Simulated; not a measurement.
# NaTiO₂ (R-3m)

Theory: DFT PBE, scalar-relativistic, plane waves, PAW.

Settings: cutoff 420 eV, Γ-centred mesh 18×18×18 on the computed 4-atom cell, Gaussian smearing of 0.10 eV; no spin polarisation.

The structure is relaxed at this level of theory with its symmetry kept. Whether it is the stable form of this composition wasn't checked.

```xyz
4
Lattice="1.4961 0.8638 5.5409 -1.4961 0.8638 5.5409 0.0000 -1.7275 5.5409" Properties=species:S:1:pos:R:3 pbc="T T T"
Na    0.0000    0.0000    0.0000
Ti    0.0000    0.0000    8.3114
O     0.0000    0.0000   12.6964
O     0.0000    0.0000    3.9263
```

Formation energy from the elements' standard states (uncorrected)?

-2.437 eV/atom.

Density of states at the Fermi level?

2.03 states/eV per cell.

Löwdin character within 0.5 eV of the Fermi level?

Ti 3d 86 %, O 2p 12 %.

Bader charges (e)?

Na (1 in the cell) 0.85, Ti (1 in the cell) 1.89, O (2 in the cell) -1.37.

Spin polarisation was left out, and a magnetic state may lie lower.

A ferromagnetic start lost its moments in a first run, so spin was left out; other magnetic orders weren't tried.

Cost: 1 run of about 1.6 core-minutes, on Arm Neoverse V2 (shared hosts).